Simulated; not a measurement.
# ThS: response to a displaced atom

ThS is deformed so: atom 2 (S) moved by (0.029, 0.029, 0.029) Å. What stress and forces result, by LAPW, PAW and all-electron datasets made for the crystal?

Program: an electronic-structure code. Level of theory: DFT PBE, scalar-relativistic. These are calculated values, not measurements.

## Step 1: The starting structure

The structure is cubic, space group Fm-3m (No. 225). Conventional cell: a = 5.682 Å, b = 5.682 Å, c = 5.682 Å, α = 90.00°, β = 90.00°, γ = 90.00°. Th (site symmetry m-3m) is surrounded by 6 S at 2.84 Å. Around S (site symmetry m-3m) lie 6 Th at 2.84 Å.

Coordinates:

```xyz
2
Lattice="0.0000 2.8410 2.8410 2.8410 0.0000 2.8410 2.8410 2.8410 0.0000" Properties=species:S:1:pos:R:3 pbc="T T T"
Th    0.0000    0.0000    0.0000
S     2.8410    2.8410    2.8410
```

Atoms are numbered in the order of the input: Th1, S2.

## Step 2: After the deformation

Space group Fm-3m before, R3m after.

## Step 3: Full-potential LAPW

File input.yaml:

```yaml
crystal:
  lattice:
    - [0.0, 2.841, 2.841]
    - [2.841, 0.0, 2.841]
    - [2.841, 2.841, 0.0]
  atoms:
    - { symbol: Th, position: [0.0, 0.0, 0.0] }
    - { symbol: S, position: [0.5050806054, 0.5050806054, 0.5050806054] }
kpoints:
  mp_grid: { grid: [7, 7, 7] }
scf:
  occupations: { method: fermi_dirac, width: 0.03 }
hamiltonian:
  xc: pbe
  pseudopotentials: { kind: all_electron, lapw: { basis_error: 0.001 } }
output:
  forces: true
  stress: true
  eigenvalues: true
```

The run is started by

```console
$ dft run input.yaml --threads 1 --pin off --max-ram 2048MiB --backend cpu --events-out ev --progress --plain --runs-dir out
```

The log of the run, shortened:

```text
LAPW: plane waves up to 6.978 Å⁻¹, error target 1.0e-3 eV per atom; small_component_spin mean_spin; S in spheres of 1.277 Å, 14 of its electrons in bands, Dirac shells []; Th in spheres of 1.535 Å, 30 of its electrons in bands, Dirac shells []
[...]
Pseudopotentials: kind: all_electron
Pseudopotential: Th, LAPW, valence charge 30, Koelling and Harmon's equation, gaussian nucleus
Pseudopotential: S, LAPW, valence charge 14, Koelling and Harmon's equation, gaussian nucleus
Functional definition: PBE
[...]
Crystal: 2 atoms, lattice volume = 45.861 Å³
Basis set: ecut = 185.52819518636397 eV, 259 PW (Γ), exchange–correlation at level 2
Bands: 27, of which v1, the nominal top of the filled ones, is band 22 counted from 1 (21 counted from 0)
Symmetry: 6 space group operations
Space group: R3m (ITA 160), of the structure as read, at distance tolerance 3.6e-5 Å
k-points: 44 of 343 (time reversal used)
[...]
SCF iter   1: F=—  HF=-730169.283751 eV  |F-HF|=—  |Δ(HF+E_count)|=         —  Δρ=1.76e-2  dr2=2.58e-1  ethr=5.86e-4  ⟨swp⟩=2.5  Hψ=7920  notcnv=0
[...]
the basis was enlarged: its passes take 81.4 KiB over the memory plan, 1 of 1 planned eigensolver slots
[...]
SCF iter   7: F=-730169.184031 eV  HF=-730169.184031 eV  |F-HF|=2.13e-8  |Δ(HF+E_count)|=   4.33e-7  Δρ=1.02e-5  dr2=4.77e-8  ethr=9.52e-10  ⟨swp⟩=3.0  Hψ=3853  notcnv=0
[...]
SCF converged after 7 iterations
Free energy (F): -730169.184031 eV
[...]
E sigma→0 (E₀):  -730169.181573 eV
Entropy (-TS):   -0.004916 eV (-2.458 meV/atom)
Fermi energy:    19.383579 eV
[...]
--- Forces (eV/Å), atoms counted from 1 ---
  atom   1  Th     0.25043966     0.25043966     0.25043966
  atom   2  S     -0.25048231    -0.25048231    -0.25048231
[...]
--- Stress (GPa, compression-positive) ---
        2.229425      -0.025448      -0.025448
       -0.025448       2.229425      -0.025448
       -0.025448      -0.025448       2.229425
  P = ⅓ Tr σ = 2.2294 GPa (22.294 kbar)
--- Band table (eV; the first three rows and the last of 44) ---
[...]
```

It took 6.9 s on 1 thread of Intel Xeon 6975P-C (Granite Rapids), shared host; peak memory 0.39 GiB.

Result: pressure 2.23 GPa; no gap; largest force 0.434 eV/Å.

## Step 4: PAW with frozen cores

input.yaml, as its differences from that of step 3:

```diff
@@ -14,3 +14,3 @@
   xc: pbe
-  pseudopotentials: { kind: all_electron, lapw: { basis_error: 0.001 } }
+  pseudopotentials: { kind: paw }
 output:
@@ -19 +19,2 @@
   eigenvalues: true
+  efg: { contact_densities: true }
```

The run is started by

```console
$ dft run input.yaml --threads 1 --pin off --max-ram 2048MiB --backend cpu --events-out ev --progress --plain --runs-dir out
```

The log of the run, shortened:

```text
Th: output.efg is read without spin–orbit coupling, which moves field gradients at and beside such atoms by some per cent and up to a factor of two; PAW files take it under magnetization.noncollinear and magnetization.spin_orbit
[...]
Pseudopotentials: kind: paw
Pseudopotential: Th, paw, valence charge 12, recommended cutoff 420 eV (normal)
Pseudopotential: S, paw, valence charge 6, recommended cutoff 420 eV (normal)
[... 1 set-up line as earlier in the session ...]
[...]
Crystal: 2 atoms, lattice volume = 45.861 Å³
Basis set: ecut = 420 eV, 893 PW (Γ), exchange–correlation on 54×54×54 points (8 copies of the dense FFT grid, shifted against one another)
Bands: 13, of which v1, the nominal top of the filled ones, is band 9 counted from 1 (8 counted from 0)
[... 2 set-up lines as earlier in the session ...]
[...]
--- Forces (eV/Å), atoms counted from 1 ---
  atom   1  Th     0.25034317     0.25034317     0.25034317
  atom   2  S     -0.25035133    -0.25035133    -0.25035133
[...]
--- Stress (GPa, compression-positive) ---
        2.171957      -0.025375      -0.025375
       -0.025375       2.171957      -0.025375
       -0.025375      -0.025375       2.171957
  P = ⅓ Tr σ = 2.1720 GPa (21.720 kbar)
--- PAW observables at the nuclei: V_zz in 10²¹ V/m², potentials from the cell's mean, atoms counted from 1 ---
  atom   1  Th V_zz =    +0.179178   η = 0.0000   by run symmetry: allowed
            electrostatic potential = -20420.434254 V   contact ρ = 31074530.243472 e/Å³
  atom   2  S  V_zz =    +0.017144   η = 0.0000   by run symmetry: allowed
            electrostatic potential = -1642.663579 V   contact ρ = 19765.030222 e/Å³
--- Band table (eV; the first three rows and the last of 44) ---
  k-point 0: bands = ["-24.7170", "-2.4431", "-2.4416", "-2.4416", "0.2294", "10.9805", "10.9834", "10.9834", "14.6163", "14.6163", "14.6276", "15.8451", "15.8451"]
[...]
```

Run time: 3.1 s. Hardware: 1 thread of Intel Xeon 6975P-C (Granite Rapids), shared host; peak memory 0.59 GiB.

Read from it: pressure 2.17 GPa; no gap; largest force 0.434 eV/Å; Vzz Th1 0.18 (η = 0.00), S2 0.02 (η = 0.00) (10²¹ V/m²).

## Step 5: All-electron PAW on datasets made for the crystal

input.yaml, as its differences from that of step 4:

```diff
@@ -14,3 +14,3 @@
   xc: pbe
-  pseudopotentials: { kind: paw }
+  pseudopotentials: { kind: all_electron, datasets: crystal }
 output:
```

The run is started by

```console
$ dft run input.yaml --threads 1 --pin off --max-ram 2048MiB --backend cpu --events-out ev --progress --plain --runs-dir out
```

The log of the run, shortened:

```text
[...]
band count auto-derived: 22 (N_el = 18.0; filled up to band 9; 13 by the electrons, moments and atoms)
Th: output.efg is read without spin–orbit coupling, which moves field gradients at and beside such atoms by some per cent and up to a factor of two; PAW files take it under magnetization.noncollinear and magnetization.spin_orbit
[...]
[... 1 set-up line as earlier in the session ...]
Pseudopotential: Th, paw, valence charge 12, recommended cutoff 300 eV (normal), Koelling and Harmon's equation, gaussian nucleus
Pseudopotential: S, paw, valence charge 6, recommended cutoff 300 eV (normal), Koelling and Harmon's equation, gaussian nucleus
[... 1 set-up line as earlier in the session ...]
[...]
Crystal: 2 atoms, lattice volume = 45.861 Å³
Basis set: ecut = 300 eV, 537 PW (Γ), exchange–correlation on 48×48×48 points (8 copies of the dense FFT grid, shifted against one another)
[...]
  atom   1  Th     0.25046399     0.25046399     0.25046399
  atom   2  S     -0.25045113    -0.25045113    -0.25045113
[...]
--- Stress (GPa, compression-positive) ---
        2.227791      -0.025439      -0.025439
       -0.025439       2.227791      -0.025439
       -0.025439      -0.025439       2.227791
  P = ⅓ Tr σ = 2.2278 GPa (22.278 kbar)
--- PAW observables at the nuclei: V_zz in 10²¹ V/m², potentials from the cell's mean, atoms counted from 1 ---
  atom   1  Th V_zz =    +0.178821   η = 0.0000   by run symmetry: allowed
            electrostatic potential = -20420.523927 V   contact ρ = 31046992.431116 e/Å³
  atom   2  S  V_zz =    +0.017088   η = 0.0000   by run symmetry: allowed
            electrostatic potential = -1642.527454 V   contact ρ = 19783.126697 e/Å³
--- Band table (eV; the first three rows and the last of 44) ---
  k-point 0: bands = ["-20.5669", "1.7052", "1.7067", "1.7067", "4.3750", "15.1263", "15.1292", "15.1292", "18.7622", "18.7622", "18.7736", "19.9915", "19.9915", "19.9997", "20.0554", "21.8519", "21.8521", "21.8521", "22.8375", "22.8375"]
[...]
```

Run time: 9.8 s. Hardware: 1 thread of Intel Xeon 6975P-C (Granite Rapids), shared host; peak memory 0.68 GiB.

Result: pressure 2.23 GPa; no gap; largest force 0.434 eV/Å; Vzz Th1 0.18 (η = 0.00), S2 0.02 (η = 0.00) (10²¹ V/m²).

## Step 6: Side by side

Stress (GPa, compression positive):

| method | xx | yy | zz | yz | xz | xy |
| --- | --- | --- | --- | --- | --- | --- |
| LAPW | 2.23 | 2.23 | 2.23 | -0.03 | -0.03 | -0.03 |
| PAW | 2.17 | 2.17 | 2.17 | -0.03 | -0.03 | -0.03 |
| crystal datasets | 2.23 | 2.23 | 2.23 | -0.03 | -0.03 | -0.03 |

Forces (eV/Å):

```
atom  LAPW x  LAPW y  LAPW z   PAW x   PAW y   PAW z  crystal datasets x  crystal datasets y  crystal datasets z
 Th1   0.250   0.250   0.250   0.250   0.250   0.250               0.250               0.250               0.250
  S2  -0.250  -0.250  -0.250  -0.250  -0.250  -0.250              -0.250              -0.250              -0.250
```

| method | pressure (GPa) | largest force (eV/Å) | Vzz Th1 (10²¹ V/m²) | Vzz S2 (10²¹ V/m²) | SCF cycles, all passes | time |
| --- | --- | --- | --- | --- | --- | --- |
| LAPW | 2.23 | 0.434 | – | – | 7 | 6.9 s |
| PAW | 2.17 | 0.434 | 0.18 | 0.02 | 7 | 3.1 s |
| crystal datasets | 2.23 | 0.434 | 0.18 | 0.02 | 10 | 9.8 s |

## Step 7: Summary of results

| quantity | value |
| --- | --- |
| pressure | LAPW 2.23, PAW 2.17, crystal datasets 2.23 GPa |
| largest shear or deviatoric stress (LAPW) | 0.03 GPa |
| force on S2 along the move | -0.434 eV/Å |

In words: The force on S2 points against the move, a stiffness of 8.68 eV/Å² with all periodic images moving together. No run of the undeformed cell stands beside it, so the pressure holds what the given cell had before the change. PAW: stress within 0.06 GPa of LAPW, forces within 1 meV/Å. Crystal datasets: stress within 0.01 GPa of LAPW, forces within 1 meV/Å. Spin-orbit coupling is left out, though the cell holds Th; in elements this heavy it can shift bands and gaps by tenths of an eV.
